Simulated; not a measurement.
# Sensitivity of the gradients in YVO4 to the input

Cell: a structure deposited in the COD, its atoms then relaxed with PBE in this cell.

```cif
data_YVO4
_symmetry_space_group_name_H-M 'I4_1/amd:1'
_symmetry_Int_Tables_number 141
_cell_length_a 7.1000
_cell_length_b 7.1000
_cell_length_c 6.2700
_cell_angle_alpha 90.000
_cell_angle_beta 90.000
_cell_angle_gamma 90.000
loop_
_atom_site_label
_atom_site_type_symbol
_atom_site_symmetry_multiplicity
_atom_site_Wyckoff_symbol
_atom_site_fract_x
_atom_site_fract_y
_atom_site_fract_z
Y Y 4 a 0.0000 0.0000 0.0000
V V 4 b 0.0000 0.0000 0.5000
O O 16 h 0.0000 0.1855 0.3258
```

One atom of each set is listed; the run and its k-mesh use a cell of 12 atoms with edges of 5.92, 5.92, 5.92 Å.

Reference run. Computed with an electronic-structure code: DFT, PBE, plane waves and PAW, scalar-relativistic, 420 eV cutoff, Γ-centred 5×5×5 k-points, Fermi–Dirac smearing 0.02 eV.

(1) The input is changed as follows: `scf.occupations.method`: fermi_dirac → methfessel_paxton; `scf.occupations.width`: 0.02 → 0.025; `magnetization`: not typed → {spin_polarized: true}; `total_charge`: not typed → 1. What happens to V_zz (10²¹ V/m²) and η?

Results:

(1) 

| site | V_zz reference | η reference | V_zz changed | η changed |
| --- | --- | --- | --- | --- |
| Y | 4.99 | 0.00 | 4.55 | 0.00 |
| V | -3.85 | 0.00 | -4.10 | 0.00 |
| O | 1.74 | 1.00 | 1.07 | 0.86 |

The largest change of V_zz along a kept axis is on Y, from 4.99 to 4.55. The whole tensor moves most on O, by 2.81 along its most changed direction. In per cent, |V_zz| changes by -9 on Y, +7 on V (all sites that start above 2). On O the largest principal value lies along another axis in the second run, so the two V_zz can't be compared directly. The changed cell holds a charge of +1 on a uniform background, so it isn't the neutral crystal. The gap no longer holds the Fermi energy in the changed run, so its gradients also hang on the k-mesh and the smearing. The absolute magnetisation of the cell goes from 0.0 to 1.3 μB. New warnings: seeded moment not kept, stability check not made.

On the reference run: Without spin–orbit coupling (the program notes it for Y) the gradients can shift by some per cent, and by up to a factor of two, as the program warns. The database positions were far from equilibrium, so the relaxed structure may not be the compound's real one.

Run times: of two timed runs behind this (inputs of 12 atoms), the shorter needed 55 s of wall time and the longer 66 s, on one thread of Intel Xeon Platinum 8175M (Skylake/Cascade Lake). Launch command: `dft run input.yaml --threads 1 --pin off --max-ram 2560MiB --backend cpu --events-out ev --progress --plain --runs-dir out`. The hosts were shared, so the times are rough. The program was a development build.
